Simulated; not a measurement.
**Relaxing Ir**

These are results of DFT PBE, scalar-relativistic, plane waves, PAW, not measurements. Run with 420 eV cutoff, 18×18×18 k-mesh, Gaussian smearing of 0.10 eV, no spin polarisation.

What was changed in Rh: Rh → Ir on all its sites, cell and atoms relaxed.

Spin–orbit coupling is left out, which can shift energies with elements as heavy as these.

Command:

```bash
dft run input.yaml --threads 1 --pin off --max-ram 2560MiB --backend cpu --events-out ev --progress --plain --runs-dir out
```

Input:

```yaml
crystal:
  lattice:
    - [0.0, 1.9384136824, 1.9384136824]
    - [1.9384136824, 0.0, 1.9384136824]
    - [1.9384136824, 1.9384136824, 0.0]
  atoms:
    - { symbol: Ir, position: [0.0, 0.0, 0.0] }
basis:
  ecutwfc: 420
kpoints:
  mp_grid: { grid: [18, 18, 18] }
hamiltonian:
  xc: pbe
scf:
  occupations: { method: gaussian, width: 0.1 }
output:
  forces: true
  stress: true
  eigenvalues: true
relax:
  adjacent_minimum: "off"
  f_tol: 0.01
  max_steps: 60
  cell: { stress_tol: 0.1 }
```

F is the free energy. Steps run on the plane waves of an earlier cell, but the last one, and at times one on the way, on a freshly chosen basis, so a repeated geometry can differ a little in energy.

Steps:

| step | F − F(1) (eV) | largest force component (eV/Å) | V (Å³/atom) | P (GPa) |
| --- | --- | --- | --- | --- |
| 1 | 0.0000 | 0.000 | 14.567 | -1.66 |
| 2 | 0.0009 | 0.000 | 14.364 | 3.27 |
| 3 | -0.0004 | 0.000 | 14.498 | -0.03 |
| 4 | -0.0004 | 0.000 | 14.498 | -0.03 |

Relaxed structure:

```yaml
crystal:
  lattice:
    - [0.00000, 1.93534, 1.93534]
    - [1.93534, 0.00000, 1.93534]
    - [1.93534, 1.93534, 0.00000]
  atoms:
    - { symbol: Ir, position: [0.00000, 0.00000, 0.00000] }
```

The structure is cubic, space group Fm-3m (No. 225). Conventional cell: a = 3.871 Å, b = 3.871 Å, c = 3.871 Å, α = 90.00°, β = 90.00°, γ = 90.00°. Ir (site symmetry m-3m) has 12 Ir at 2.74 Å as nearest neighbours.

The run converged. It took 4.4 s on 1 thread of Intel(R) Xeon(R) 6975P-C (Granite Rapids) (shared host), peak memory 0.37 GiB.